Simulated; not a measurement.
Runs of the program on Cu2S. Symmetry: Fm-3m, No. 225, cubic system. Conventional cell: a = 5.553 Å, b = 5.553 Å, c = 5.553 Å, α = 90.00°, β = 90.00°, γ = 90.00°. Cu (site symmetry -43m) is surrounded by 4 S at 2.40 Å. S (site symmetry m-3m) is surrounded by 8 Cu at 2.40 Å. The cell comes from a database or a generator and needn't be the stable form of this composition.

```csv
task,level,potentials or basis,spin,U,cell,k mesh,cutoff (eV),smearing,other functionals evaluated on the density,search for lower states,start of the occupations,double counting,hubbard projectors,other keys,gap on the mesh (eV),pressure (GPa),moment (μB),largest force (eV/Å)
band structure,LDA,"all-electron LAPW, relativistic spinors","non-collinear, ferrimagnetic start, SOC",-,as given,6 × 6 × 6,264,cold 0.05 eV,-,-,-,-,-,-,0.04,-8.5,0.00,-
single point,revPBE+D4,"all-electron LAPW, Dirac moment of small components","collinear, antiferromagnetic start",-,volume scaled by 0.96,8 × 8 × 8,272,fermi-dirac 0.1 eV,"PBE, RPBE, PBEsol",-,-,-,-,-,none,(a),0.00,-
single point,PBE-LDA,"all-electron LAPW, relativistic spinors","non-collinear, ferromagnetic start, SOC",-,as given,6 × 6 × 6,500,gaussian 0.05 eV,-,off,-,-,-,basis.ecutwfc = 500,0.04,13.2,0.00,-
relaxation of the atoms,r2SCAN+U,"all-electron LAPW, inner shells corrected to Dirac's equation","collinear, ferromagnetic start, moments held on the sites",Cu d U = 5 eV,"atoms relaxed from: atoms moved at random, drawn with an rms of 0.15 Å",6 × 6 × 6,-,fermi-dirac 0.15 eV,-,-,random,fll,atomic,-,none,-,0.71,0.01
projected density of states,PBEsol,"all-electron LAPW, relativistic spinors","non-collinear, ferrimagnetic start, SOC",-,"atoms moved at random, drawn with an rms of 0.1 Å",6 × 6 × 6,282,fermi-dirac 0.05 eV,-,off,-,-,-,-,0.05,-4.1,0.00,0.20
```

Alike in all rows: basis error allowed 0.001 eV/atom.

Problem. Fill in the values left out.

Solution. (a) -1.0.

Caveats: the starting moments weren't kept (some runs); pairwise dispersion overbinds metals, which lowers pressure and volume (some runs); the SCF stop doesn't bound the stress (some runs); each atom's moment is held at its typed value, so this isn't a free magnetic state (some runs); U is the effective U less J, on atomic orbitals that reach past the spheres (some runs); the k mesh is thin for a metal, which can move the energy by tens of meV per atom (some runs).

A k mesh can miss the band edges.

A gap of «none» marks a metal or a gap under the smearing width.

Run times: 5 timed runs behind this (inputs of 3 atoms) took 32 s to 13 min of wall time each (median 4.6 min), on 2 threads of Arm Neoverse V1 or Arm Neoverse V2. Among them: revPBE+D4 single point, 32 s; LDA band structure with spin-orbit coupling, 3.5 min; PBE-LDA single point with spin-orbit coupling, 4.6 min; r2SCAN+U relaxation, 11 min. Launch command of the longest: `dft run input.yaml --threads 2 --pin off --max-ram 6144MiB --backend cpu --events-out ev --progress --plain --runs-dir out`. This isn't a like-for-like benchmark. The hosts were shared with other jobs. The program was a development build.
